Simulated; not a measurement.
**Ideal shear of a crystal plane in Al$_{2}$O$_{3}$**

Theory: DFT LDA, scalar-relativistic, plane waves, PAW. The runs took a 420 eV cutoff, a Γ-centred 6×6×3 mesh and Gaussian smearing (0.05 eV). No spin polarisation. Energies are free energies at this smearing, counted from the undisturbed cell; pressure is positive in compression.

The undisturbed cell (relaxed at this level; this form isn't the usual structure):

```xyz
20
Lattice="-4.7713 0.0000 0.0000 -2.3857 -4.1321 0.0000 -2.3857 -1.3774 8.8618" Properties=species:S:1:pos:R:3 pbc="T T T"
Al   -1.6252   -0.9383    6.0371
Al   -4.0109   -2.3157    1.6062
Al   -4.0109   -2.3157    8.2526
Al   -6.3966   -3.6931    3.8217
Al   -1.6252   -0.9383    1.9651
Al   -6.3966   -3.6931    6.3960
Al   -4.0109   -2.3157    5.6782
Al   -6.3966   -3.6931    1.2473
O    -8.0979   -3.6070    7.0343
O    -3.3266   -0.8523    2.6034
O    -4.9361   -0.9914    0.6090
O    -4.9361   -3.7461    5.0399
O    -2.4014   -2.1766    0.6090
O    -4.7870   -0.7992    5.0399
O    -5.6204   -5.2095    7.0343
O    -5.6204   -2.4548    2.6034
O    -5.4713   -2.2627    7.0343
O    -3.0857   -3.6400    2.6034
O    -4.6952   -3.7791    0.6090
O    -2.3095   -2.4018    5.0399
```

The cut lies on the cell's a–b face, a (0 0 -1) plane (indices in the standard cell, whose axes needn't be the Cartesian ones shown) of area 19.72 Å², between layers 1.22 Å apart. Vector c is tilted by f times 1·a + 1·b (length 8.264 Å) with the atoms' Cartesian places fixed: one unrelaxed fault a cell. The traction is dγ/du, the slope of γ against the slip u in Å.

| f | γ (mJ/m²) | traction (GPa) |
| --- | --- | --- |
| 0.0000 | 0 | 0.0 |
| 0.0833 | 1443 | 39.5 |
| 0.1667 | 3748 | 14.4 |
| 0.2500 | 4217 | 10.5 |
| 0.3333 | 4871 | 0.0 |
| 0.4167 | 4175 | -12.9 |
| 0.5000 | 3465 | -13.2 |
| 0.5833 | 2218 | -15.9 |
| 0.6667 | 1737 | 0.0 |
| 0.7500 | 2329 | 21.3 |
| 0.8333 | 3804 | 0.1 |
| 0.9167 | 1551 | -43.6 |

**Question.** Read off the first barrier and the stress needed to climb it, and compare with Frenkel's sinusoid.

**Answer.** The first sampled maximum lies at f = 0.333, a slip of 2.75 Å, with γ ≈ 4871 mJ/m², which stands in for the unstable fault energy γ_us, and the steepest sampled slope before it is 39.5 GPa. A sinusoid γ = γ_us sin²(πu/λ) with its maximum there has λ = 5.51 Å and a largest slope πγ_us/λ = 27.8 GPa (1 mJ/m² per Å = 0.01 GPa). The stand-in is too high: a rotation axis of order three or more passes through this point, so the curvature is the same in every direction of the plane and the point is a peak of the γ-surface, which slip goes round.

**Question.** Is there a metastable fault on this line?

**Answer.** The samples dip to a local minimum of 1737 mJ/m² at f = 0.667. If it survives relaxation and slip across the line, it is a planar fault that lets a dislocation split into partials, more widely the lower its energy (an antiphase boundary, where the slip puts unlike atoms in each other's places).

The cut is rigid; relaxing the faces lowers these energies and usually the stresses.

Cost: 12 runs of about 17 core-minutes in all, on Intel Xeon Platinum 8259CL (Skylake/Cascade Lake) (shared hosts).